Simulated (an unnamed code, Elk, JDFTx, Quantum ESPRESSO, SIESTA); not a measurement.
**KI: programs and potentials compared**

```
I K
1.0
     0.00000    3.53277    3.53277
     3.53277    0.00000    3.53277
     3.53277    3.53277    0.00000
I K
1 1
Direct
  0.50000 0.50000 0.50000
  0.00000 0.00000 0.00000
```

Alike in all runs: task equation of state; functional PBEsol; k mesh 7 × 7 × 7; occupations fermi-dirac, width 0.05 eV; no spin polarisation; no spin-orbit coupling.

```tsv
program and potentials	plane-wave cutoff (eV)	notes	equilibrium volume (Å³/atom)	bulk modulus (GPa)
SIESTA, files PseudoDojo sr-pbesol-0.4.1-standard, DZP (energy shift 0.003 Ry; two zetas on semicore shells; d shell added on K)	-	atomic basis	43.19	12.7
JDFTx, PseudoDojo-SR-PBEsol-0.4.1-standard with smoothed tails	1007	-	42.98	12.2
Quantum ESPRESSO, PseudoDojo 0.4.1 SR PBEsol standard	1007	-	?	?
Elk, all-electron APW+lo, large basis	-	-	43.01	12.2
unnamed code, all-electron LAPW, scalar-relativistic	-	-	43.00	12.2
```

**Question.** Estimate from the other rows what the run with Quantum ESPRESSO, PseudoDojo 0.4.1 SR PBEsol standard gave.

**Answer.** Equilibrium volume 42.99 Å³/atom; bulk modulus 12.2 GPa. The other rows, which needn't bracket it: equilibrium volume 42.98 to 43.19; bulk modulus 12.2 to 12.7.

The unnamed code was a development build. Quantum ESPRESSO was version 7.5.
